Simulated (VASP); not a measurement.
# LiCl (Fm-3m) in VASP: further runs

Aim: see how the results for LiCl move with the level of theory and the settings. Levels: HSE06, LDA. Tasks: single point.

Everything below comes from runs of VASP 6.6.1. Logs are shortened: lines on timing, memory, paths and dates and some standing lists are left out, and cuts for length are marked.

## (1) The structure

The structure is cubic, space group Fm-3m (No. 225). Conventional cell: a = 5.130 Å, b = 5.130 Å, c = 5.130 Å, α = 90.00°, β = 90.00°, γ = 90.00°. Cl (site symmetry m-3m) is surrounded by 6 Li at 2.56 Å. Around Li (site symmetry m-3m) lie 6 Cl at 2.56 Å.

## (2) Single point, HSE06

The input, run.py:

```python
from ase.calculators.vasp import Vasp
from ase.dft.bandgap import bandgap
from ase.io import read

atoms = read('LiCl.cif', primitive_cell=True, subtrans_included=False)
calc = Vasp(
    directory='calc',
    xc='hse06',
    pp='PBE',
    setups='recommended',
    prec='Accurate',
    encut=520,
    ediff=1e-06,
    ismear=-1,
    sigma=0.05,
    lreal=False,
    lasph=True,
    nelm=100,
    algo='All',
    isif=2,
    lwave=False,
    lcharg=False,
    precfock='Normal',
    kpts=[1, 1, 1],
    gamma=True,
)
atoms.calc = calc

print('energy (eV):', atoms.get_potential_energy())
print('free energy (eV):', atoms.get_potential_energy(force_consistent=True))
print('forces (eV/A):')
print(atoms.get_forces())
print('stress (eV/A^3, Voigt):', atoms.get_stress())
print('Fermi level (eV):', calc.get_fermi_level())
gap, top, bottom = bandgap(calc)
print('band gap (eV):', gap, 'from (spin, k, band)', top, 'to', bottom)
```

The input, LiCl.cif:

```cif
data_LiCl
_cell_length_a 5.12954000
_cell_length_b 5.12954000
_cell_length_c 5.12954000
_cell_angle_alpha 90.00000000
_cell_angle_beta 90.00000000
_cell_angle_gamma 90.00000000
_space_group_name_H-M_alt 'Fm-3m'
_space_group_name_Hall '-F 4 2 3'
_space_group_IT_number 225
loop_
_space_group_symop_operation_xyz
'x,y,z'
'-x,-y,-z'
'-y,x,z'
'y,-x,-z'
'-x,-y,z'
'x,y,-z'
'y,-x,z'
'-y,x,-z'
'x,-y,-z'
'-x,y,z'
'-y,-x,-z'
'y,x,z'
'-x,y,-z'
'x,-y,z'
'y,x,-z'
'-y,-x,z'
'z,x,y'
'-z,-x,-y'
'z,-y,x'
'-z,y,-x'
'z,-x,-y'
'-z,x,y'
'z,y,-x'
'-z,-y,x'
'-z,x,-y'
'z,-x,y'
'-z,-y,-x'
'z,y,x'
'-z,-x,y'
'z,x,-y'
'-z,y,x'
'z,-y,-x'
'y,z,x'
'-y,-z,-x'
'x,z,-y'
'-x,-z,y'
'-y,z,-x'
'y,-z,x'
'-x,z,y'
'x,-z,-y'
'-y,-z,x'
'y,z,-x'
'-x,-z,-y'
'x,z,y'
'y,-z,-x'
'-y,z,x'
'x,-z,y'
'-x,z,-y'
'x,y+1/2,z+1/2'
'-x,-y+1/2,-z+1/2'
'-y,x+1/2,z+1/2'
[... 62 lines left out ...]
'-z+1/2,-x,-y+1/2'
'z+1/2,-y,x+1/2'
'-z+1/2,y,-x+1/2'
'z+1/2,-x,-y+1/2'
'-z+1/2,x,y+1/2'
'z+1/2,y,-x+1/2'
'-z+1/2,-y,x+1/2'
'-z+1/2,x,-y+1/2'
'z+1/2,-x,y+1/2'
'-z+1/2,-y,-x+1/2'
'z+1/2,y,x+1/2'
'-z+1/2,-x,y+1/2'
'z+1/2,x,-y+1/2'
'-z+1/2,y,x+1/2'
'z+1/2,-y,-x+1/2'
'y+1/2,z,x+1/2'
'-y+1/2,-z,-x+1/2'
'x+1/2,z,-y+1/2'
'-x+1/2,-z,y+1/2'
'-y+1/2,z,-x+1/2'
'y+1/2,-z,x+1/2'
'-x+1/2,z,y+1/2'
'x+1/2,-z,-y+1/2'
'-y+1/2,-z,x+1/2'
'y+1/2,z,-x+1/2'
'-x+1/2,-z,-y+1/2'
'x+1/2,z,y+1/2'
'y+1/2,-z,-x+1/2'
'-y+1/2,z,x+1/2'
'x+1/2,-z,y+1/2'
'-x+1/2,z,-y+1/2'
'x+1/2,y+1/2,z'
'-x+1/2,-y+1/2,-z'
'-y+1/2,x+1/2,z'
'y+1/2,-x+1/2,-z'
'-x+1/2,-y+1/2,z'
'x+1/2,y+1/2,-z'
'y+1/2,-x+1/2,z'
'-y+1/2,x+1/2,-z'
'x+1/2,-y+1/2,-z'
'-x+1/2,y+1/2,z'
'-y+1/2,-x+1/2,-z'
'y+1/2,x+1/2,z'
'-x+1/2,y+1/2,-z'
'x+1/2,-y+1/2,z'
'y+1/2,x+1/2,-z'
'-y+1/2,-x+1/2,z'
'z+1/2,x+1/2,y'
'-z+1/2,-x+1/2,-y'
'z+1/2,-y+1/2,x'
'-z+1/2,y+1/2,-x'
'z+1/2,-x+1/2,-y'
'-z+1/2,x+1/2,y'
'z+1/2,y+1/2,-x'
'-z+1/2,-y+1/2,x'
'-z+1/2,x+1/2,-y'
'z+1/2,-x+1/2,y'
'-z+1/2,-y+1/2,-x'
'z+1/2,y+1/2,x'
'-z+1/2,-x+1/2,y'
'z+1/2,x+1/2,-y'
'-z+1/2,y+1/2,x'
'z+1/2,-y+1/2,-x'
'y+1/2,z+1/2,x'
'-y+1/2,-z+1/2,-x'
'x+1/2,z+1/2,-y'
'-x+1/2,-z+1/2,y'
'-y+1/2,z+1/2,-x'
'y+1/2,-z+1/2,x'
'-x+1/2,z+1/2,y'
'x+1/2,-z+1/2,-y'
'-y+1/2,-z+1/2,x'
'y+1/2,z+1/2,-x'
'-x+1/2,-z+1/2,-y'
'x+1/2,z+1/2,y'
'y+1/2,-z+1/2,-x'
'-y+1/2,z+1/2,x'
'x+1/2,-z+1/2,y'
'-x+1/2,z+1/2,-y'
loop_
_atom_site_label
_atom_site_type_symbol
_atom_site_symmetry_multiplicity
_atom_site_Wyckoff_symbol
_atom_site_fract_x
_atom_site_fract_y
_atom_site_fract_z
_atom_site_occupancy
Cl1 Cl 4 b 0.5000000000 0.0000000000 0.0000000000 1
Li1 Li 4 a 0.0000000000 0.0000000000 0.0000000000 1
```

Potentials or basis: VASP PAW PBE potentials, release 64 (Cl, Li_sv).

Started as:

```
$ python run.py
```

Log:

```text
energy (eV): -2.59107557
free energy (eV): -2.59107557
forces (eV/A):
[[ 0. -0.  0.]
 [-0.  0. -0.]]
stress (eV/A^3, Voigt): [-0.26625845 -0.26625845 -0.26625845 -0.          0.         -0.        ]
Fermi level (eV): 1.82564625
band gap (eV): 7.9378 from (spin, k, band) (0, np.int64(0), np.int64(4)) to (0, np.int64(0), np.int64(5))
```

OUTCAR:

```text
ENCUT = 520.000000
   HFSCREEN = 0.200000
   EDIFF = 1.00e-06
   GGA = PE
   PREC = Accurate
   PRECFOCK = Normal
   ISIF = 2
   ISMEAR = -1
   NELM = 100
   LASPH = .TRUE.
   LHFCALC = .TRUE.
   LREAL = .FALSE.

 ion  position               nearest neighbor table
   1  0.500  0.500  0.500-   2 2.56   2 2.56   2 2.56   2 2.56   2 2.56   2 2.56
   2  0.000  0.000  0.000-   1 2.56   1 2.56   1 2.56   1 2.56   1 2.56   1 2.56

  LATTYP: Found a face centered cubic cell.
 ALAT       =     5.1295400000

  Lattice vectors:

 A1 = (   0.0000000000,   2.5647700000,   2.5647700000)
 A2 = (   2.5647700000,   0.0000000000,   2.5647700000)
 A3 = (   2.5647700000,   2.5647700000,   0.0000000000)

Analysis of symmetry for initial positions (statically):
=====================================================================
 Subroutine PRICEL returns:
 Original cell was already a primitive cell.

 Routine SETGRP: Setting up the symmetry group for a
 face centered cubic supercell.

 Subroutine GETGRP returns: Found 48 space group operations
 (whereof 48 operations were pure point group operations)
 out of a pool of 48 trial point group operations.

The static configuration has the point symmetry O_h .

Analysis of symmetry for dynamics (positions and initial velocities):
=====================================================================
 Subroutine PRICEL returns:
 Original cell was already a primitive cell.

 Routine SETGRP: Setting up the symmetry group for a
 face centered cubic supercell.

 Subroutine GETGRP returns: Found 48 space group operations
 (whereof 48 operations were pure point group operations)
 out of a pool of 48 trial point group operations.

The dynamic configuration has the point symmetry O_h .

 Subroutine INISYM returns: Found 48 space group operations
 (whereof 48 operations are pure point group operations),
 and found     1 'primitive' translations

----------------------------------------------------------------------------------------

                                     Primitive cell

  volume of cell :      33.7423

  direct lattice vectors                    reciprocal lattice vectors
     0.000000000  2.564770000  2.564770000    -0.194949255  0.194949255  0.194949255
     2.564770000  0.000000000  2.564770000     0.194949255 -0.194949255  0.194949255
     2.564770000  2.564770000  0.000000000     0.194949255  0.194949255 -0.194949255

  length of vectors
     3.627132518  3.627132518  3.627132518     0.337662014  0.337662014  0.337662014

[... 64 lines left out ...]
   POTIM  = 0.5000    time-step for ionic-motion
   TEBEG  =    0.0;   TEEND  =   0.0 temperature during run
   PSTRESS=    0.0 pullay stress
   NELECT =      10.0000    total number of electrons
   NUPDOWN=      -1.0000    fix difference up-down
   EMIN   =  10.00;   EMAX   =-10.00  energy-range for DOS
   EFERMI =   0.00;   METHOD = LEGACY
   ISMEAR =    -1;   SIGMA  =   0.05  broadening in eV -4-tet -1-fermi 0-gaus
   EFERMI_NEDOS =   21; number of points for ismear=-14 and -15
   IALGO  =     58    algorithm
   IMIX   =      4    mixing-type and parameters
     AMIX     =   0.40;   BMIX     =  1.00
     AMIX_MAG =   1.60;   BMIX_MAG =  1.00
  volume/ion in A,a.u.               =      16.87       113.85
  Fermi-wavevector in a.u.,A,eV,Ry     =   1.091482  2.062601 16.209056  1.191332
  Thomas-Fermi vector in A             =   2.227728
   LORBIT       =      0    0 simple, 1 ext, 2 COOP (PROOUT), +10 PAW based schemes
   GGA     = PE    functional components
   LHFCALC =     T    Hartree Fock is set to
   PRECFOCK=normal    Normal, Fast or Accurate (Low or Medium for compatibility)
   ENCUT4O =  -1.0   cutoff for four orbital integrals eV
   NKREDX  =     1    reduce k-point grid by
   NKREDY  =     1    reduce k-point grid by
   NKREDZ  =     1    reduce k-point grid by
   AEXX    =    0.2500 exact exchange contribution
   HFSCREEN=    0.2000 screening length (either q_TF or 0.3 A-1)
   HFSCREENC=   0.2000 screening length for correlation (either q_TF or 0.3 A-1)
   ENCUTFOCK=  -1.0 apply spherical cutoff to Coloumb kernel
   IVDW    =     0    specifies the selected vdW correction
   LEPSILON=     F    determine dielectric tensor
   LRPA    =     F    only Hartree local field effects (RPA)
 non-spin polarized calculation
  energy-cutoff  :      520.00
  volume of cell :       33.74
 maximum number of plane-waves:       893
 NGX is ok and might be reduce to    28
  NGX = 24; NGY = 24; NGZ = 24
   NGX = 13   NGY = 13   NGZ = 13

 number of electron      10.0000005 magnetization

 Free energy of the ion-electron system (eV)
  ---------------------------------------------------
  ext. energy  EPLUGINS =         0.00000000
  ---------------------------------------------------
  free energy    TOTEN  =        -2.59107557 eV

  energy without entropy =       -2.59107557  energy(sigma->0) =       -2.59107557

 E-fermi :   1.8255     XC(G=0):  -6.7528

 val. band max:        0.5154845506   @ k =   0.0000   0.0000   0.0000
 cond. band min:       8.4532753608   @ k =   0.0000   0.0000   0.0000
 fundamental gap:      7.9377908102
 Fermi energy:         1.8255252181

 k-point     1 :       0.0000    0.0000    0.0000
  band No.  band energies     occupation
      1     -47.2252      2.00000
      2     -13.4684      2.00000
      3       0.5155      2.00000
      4       0.5155      2.00000
      5       0.5155      2.00000
      6       8.4533      0.00000
      7      14.0329      0.00000
      8      14.0329      0.00000
      9      14.0329      0.00000

------------------------ aborting loop because EDIFF is reached ----------------------------------------

  FORCE on cell =-STRESS in cart. coord.  units (eV):
  Direction    XX          YY          ZZ          XY          YZ          ZX
  --------------------------------------------------------------------------------------
  -------------------------------------------------------------------------------------
  Total        8.9841808      8.9841808      8.9841808     -0.0000000     -0.0000000     -0.0000000
  in kB      426.5930679    426.5930679    426.5930679     -0.0000000     -0.0000000     -0.0000000
  external PRESSURE =     426.5930679 kB  Pullay stress =       0.0000000 kB

 VOLUME and BASIS-vectors are now :
 -----------------------------------------------------------------------------
  energy-cutoff  :      520.00
  volume of cell :       33.74
      direct lattice vectors                 reciprocal lattice vectors
     0.000000000  2.564770000  2.564770000    -0.194949255  0.194949255  0.194949255
     2.564770000  0.000000000  2.564770000     0.194949255 -0.194949255  0.194949255
     2.564770000  2.564770000  0.000000000     0.194949255  0.194949255 -0.194949255

 POSITION                                       TOTAL-FORCE (eV/Angst)
 -----------------------------------------------------------------------------------
      2.56477      2.56477      2.56477         0.000000     -0.000000      0.000000
      0.00000      0.00000      0.00000        -0.000000      0.000000     -0.000000
 -----------------------------------------------------------------------------------
    total drift:                               -0.000128      0.000199      0.000192

  FREE ENERGIE OF THE ION-ELECTRON SYSTEM (eV)
  ---------------------------------------------------
  free  energy   TOTEN  =        -2.5910755724 eV

  energy  without entropy=       -2.5910755724  energy(sigma->0) =       -2.59107557
```

INCAR:

```text
ENCUT = 520.000000
HFSCREEN = 0.200000
SIGMA = 0.050000
EDIFF = 1.00e-06
ALGO = All
GGA = PE
PREC = Accurate
PRECFOCK = Normal
ISIF = 2
ISMEAR = -1
NELM = 100
LASPH = .TRUE.
LCHARG = .FALSE.
LHFCALC = .TRUE.
LWAVE = .FALSE.
LREAL = .FALSE.
```

It took 11 s on 1 thread of AMD EPYC 9R45 (Zen 5), shared host; peak memory 0.21 GiB.

These settings aren't checked as converged (typed here: ALGO = All; k = 1 × 1 × 1): the numbers below hold their error.

What came out:

- Free energy: -2.5911 eV
- Band gap on the k mesh: 7.94 eV, direct

Caveat: the k mesh is coarse (spacing up to 2.12 Å⁻¹), so the values aren't converged, least of all with exact exchange; the cutoff is under 1.25 times the usual one of these potentials, so pressure, stress and relaxed cells hold a basis-set (Pulay) error; the pressure on the cell as given is tens of GPa; the PAW data sets were made with another functional, which shifts forces and pressure a little; an odd mesh through Γ misses points on the zone boundary, where band edges often lie.

## (3) Single point, LDA

The input, INCAR:

```
SYSTEM = LiCl
ALGO = Fast
EDIFF = 1E-6
ENCUT = 520
GGA = CA
ISIF = 2
ISMEAR = 0
LASPH = .TRUE.
LCHARG = .FALSE.
LREAL = .FALSE.
LWAVE = .FALSE.
NELM = 100
PREC = Accurate
SIGMA = 0.1
```

The input, KPOINTS:

```
k-points
0
G
  9 9 9
  0 0 0
```

The input, POSCAR:

```
LiCl
3.6271
    0.000000000000      0.707113120675      0.707113120675
    0.707113120675      0.000000000000      0.707113120675
    0.707113120675      0.707113120675      0.000000000000
Cl Li
1 1
Direct
    0.5000000000      0.5000000000      0.5000000000
    0.0000000000      0.0000000000      0.0000000000
```

Potentials or basis: VASP PAW LDA potentials, release 64 (Cl, Li_sv).

Started as:

```
$ cat potpaw_LDA.64/Cl/POTCAR potpaw_LDA.64/Li_sv/POTCAR > POTCAR
$ mpirun -np 1 vasp_std > vasp.out
```

OUTCAR:

```text
SYSTEM = LiCl
   EDIFF = 1E-6
   ENCUT = 520
   GGA = CA
   ISIF = 2
   ISMEAR = 0
   LASPH = .TRUE.
   LREAL = .FALSE.
   NELM = 100
   PREC = Accurate

 ion  position               nearest neighbor table
   1  0.500  0.500  0.500-   2 2.56   2 2.56   2 2.56   2 2.56   2 2.56   2 2.56
   2  0.000  0.000  0.000-   1 2.56   1 2.56   1 2.56   1 2.56   1 2.56   1 2.56

  LATTYP: Found a face centered cubic cell.
 ALAT       =     5.1295400000

  Lattice vectors:

[... 478 lines left out ...]

  FORCE on cell =-STRESS in cart. coord.  units (eV):
  Direction    XX          YY          ZZ          XY          YZ          ZX
  --------------------------------------------------------------------------------------
  -------------------------------------------------------------------------------------
  Total       -0.6970437     -0.6970437     -0.6970437     -0.0000000      0.0000000     -0.0000000
  in kB      -33.0975085    -33.0975085    -33.0975085     -0.0000000      0.0000000     -0.0000000
  external PRESSURE =     -33.0975085 kB  Pullay stress =       0.0000000 kB

 VOLUME and BASIS-vectors are now :
 -----------------------------------------------------------------------------
  energy-cutoff  :      520.00
  volume of cell :       33.74
      direct lattice vectors                 reciprocal lattice vectors
     0.000000000  2.564770000  2.564770000    -0.194949255  0.194949255  0.194949255
     2.564770000  0.000000000  2.564770000     0.194949255 -0.194949255  0.194949255
     2.564770000  2.564770000  0.000000000     0.194949255  0.194949255 -0.194949255

 POSITION                                       TOTAL-FORCE (eV/Angst)
 -----------------------------------------------------------------------------------
      2.56477      2.56477      2.56477         0.000000      0.000000     -0.000000
      0.00000      0.00000      0.00000        -0.000000     -0.000000      0.000000
 -----------------------------------------------------------------------------------
    total drift:                                0.000000      0.000000      0.000000

  FREE ENERGIE OF THE ION-ELECTRON SYSTEM (eV)
  ---------------------------------------------------
  free  energy   TOTEN  =        -8.0620350142 eV

  energy  without entropy=       -8.0620350142  energy(sigma->0) =       -8.06203501
```

stdout:

```text
POSCAR found type information on POSCAR ClLi
 POSCAR found :  2 types and       2 ions
 scaLAPACK will be used
 LDA part: xc-table for (Slater(with rela. corr.)+CA(PZ))
 , standard interpolation
 POSCAR, INCAR and KPOINTS ok, starting setup
 FFT: planning ... GRIDC
 FFT: planning ... GRID_SOFT
 FFT: planning ... GRID
 WAVECAR not read
 entering main loop
```

It took 12 s on 1 thread of Intel Xeon Platinum 8488C (Sapphire Rapids), shared host; peak memory 0.13 GiB.

What came out:

```
Free energy            : -8.0620 eV
Band gap on the k mesh : 6.00 eV, direct
```

Caveat: the cutoff is under 1.25 times the usual one of these potentials, so pressure, stress and relaxed cells hold a basis-set (Pulay) error; an odd mesh through Γ misses points on the zone boundary, where band edges often lie.

## (4) For comparison

An earlier run on the cell as given: functional PBE; potentials or basis VASP PAW PBE potentials, release 64 (Cl, Li_sv); cutoff 520 eV; k mesh 9 × 9 × 9; occupations fermi-dirac, width 0.05 eV; no spin polarisation.

- Band gap on the k mesh: 6.34 eV, direct
